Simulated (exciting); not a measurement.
Input of an exciting sodium run:

Contents of input.xml:

```xml
<input>
  <title>TaRu</title>
  <structure speciespath="./" tshift="false">
    <crystal scale="1.88972612463">
      <basevect>3.099640589200 0.000000000000 0.000000000000</basevect>
      <basevect>0.000000000000 3.099640589200 0.000000000000</basevect>
      <basevect>0.000000000000 0.000000000000 3.099640589200</basevect>
    </crystal>
    <species speciesfile="Ta.xml" rmt="2.3">
      <atom coord="0.500000000000 0.500000000000 0.500000000000"/>
    </species>
    <species speciesfile="Ru.xml" rmt="2.3">
      <atom coord="0.000000000000 0.000000000000 0.000000000000"/>
    </species>
  </structure>
  <groundstate do="fromscratch" ngridk="8 8 8" rgkmax="8" gmaxvr="14" lmaxapw="12" lmaxmat="12" lmaxvr="12" stype="Fermi Dirac" swidth="0.00183747" nempty="18" ValenceRelativity="iora*" epsengy="1e-05" epspot="0.0001" maxscl="60" outputlevel="low">
    <libxc exchange="XC_LDA_X" correlation="XC_LDA_C_WIGNER"/>
  </groundstate>
  <properties>
    <bandstructure>
      <plot1d>
        <path steps="80">
          <point coord="0 0 0" label="G"/>
          <point coord="0 0.5 0" label="X"/>
          <point coord="0.5 0.5 0" label="M"/>
          <point coord="0 0 0" label="G"/>
          <point coord="0.5 0.5 0.5" label="R"/>
          <point coord="0 0.5 0" label="X" breakafter="true"/>
          <point coord="0.5 0.5 0" label="M"/>
          <point coord="0.5 0.5 0.5" label="R"/>
        </path>
      </plot1d>
    </bandstructure>
    <dos nwdos="300" winddos="-0.6 0.5" inttype="tetra" ngrdos="100" nsmdos="0" lmirep="true"/>
  </properties>
</input>
```

Potentials or basis: all-electron LAPW+lo, shipped species files, valence relativity iora*.

Launch:

```bash
$ OMP_NUM_THREADS=1 exciting_smp
```

(1) What does it give for the band gap on the k mesh?

## Answers

(1) none (metal or under the smearing width).

Caveat: spin-orbit coupling is left out, which moves the levels of the heavy elements.

Cost: the LDA-Wigner band structure behind this (2 atoms in its input) took 1.8 min (wall time) on one thread of Arm Neoverse V1. The host was shared with other jobs.
